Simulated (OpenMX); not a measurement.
The system is NbB2.

```xyz
3
Lattice="3.0860 0.0000 0.0000 -1.5430 2.6726 0.0000 0.0000 0.0000 3.3060" Properties=species:S:1:pos:R:3 pbc="T T T"
Nb    0.0000    0.0000    0.0000
B     1.5430    0.8909    1.6530
B     0.0000    1.7817    1.6530
```

- Program: OpenMX 3.8.5
- Task: single point
- Functional: PBE
- Potentials or basis: OpenMX 2013 PBE set, Nb7.0-s3p2d2, B7.0-s2p2d1, grid cutoff 350 Ry
- k mesh: 11 × 11 × 9
- Occupations: fermi-dirac, width 0.05 eV
- Spin: no spin polarisation

On this cell: pressure 8.9 GPa; largest force 0.008 eV/Å; band gap on the k mesh none (metal or under the smearing width).

The same run follows on a disturbed copy (atoms moved at random, drawn with an rms of 0.05 Å):

```
Nb B
1.0
     3.08600    0.00000    0.00000
    -1.54300    2.67255    0.00000
     0.00000    0.00000    3.30600
Nb B
1 2
Cartesian
  0.0032 -0.0156 0.0345
  1.5285 0.8822 1.6358
  0.0390 1.7519 1.7127
```

Q: What does the disturbed cell give?

A: The energy (extrapolated to zero smearing) moves by +15.1 meV/atom; pressure 9.4 GPa; largest force 0.996 eV/Å; band gap on the k mesh none (metal or under the smearing width).

Forces in eV/Å, atoms in the order of the input:
```
Nb   0.107 -0.044 -0.222
B    0.727 -0.313  0.604
B   -0.833  0.354 -0.382
```

Caveats: the basis of atomic orbitals isn't converged, which shifts pressures, moduli and gaps.

Run times: of two timed runs behind this (PBE single point; inputs of 3 atoms), the shorter took 4.3 min of wall time and the longer 6.4 min, on one thread of Intel Xeon 6975P-C (Granite Rapids). Launch command: `openmx NbB2.dat -nt 1 > NbB2.std`. The hosts were shared, so the times are rough.
